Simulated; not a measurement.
# H₄BrN: what each run costs

Cell: 6 atoms, space group P-43m, a = 4.000 Å, b = 4.000 Å, c = 4.000 Å, α = 90.00°, β = 90.00°, γ = 90.00°.

All runs are DFT with the program on 1 thread of Arm Neoverse V1 (aarch64; 8 cores open to the job, memory cap 2.5 GiB, no GPU), a shared host.

Task: Rank the runs by wall time, shortest first.
A. dielectric tensor by linear response, PBE, 420 eV, 7×7×7 k-points, fixed occupations
B. relaxation of the ions, PBE, 420 eV, 7×7×7 k-points, smearing 0.02 eV
C. core holes on 2 sites, PBE, 420 eV, 4×4×4 k-points, fixed occupations, 24 atoms

Result: B (7.9 s, 0.32 GiB), A (19 s, 0.4 GiB), C (62 s, 0.59 GiB).
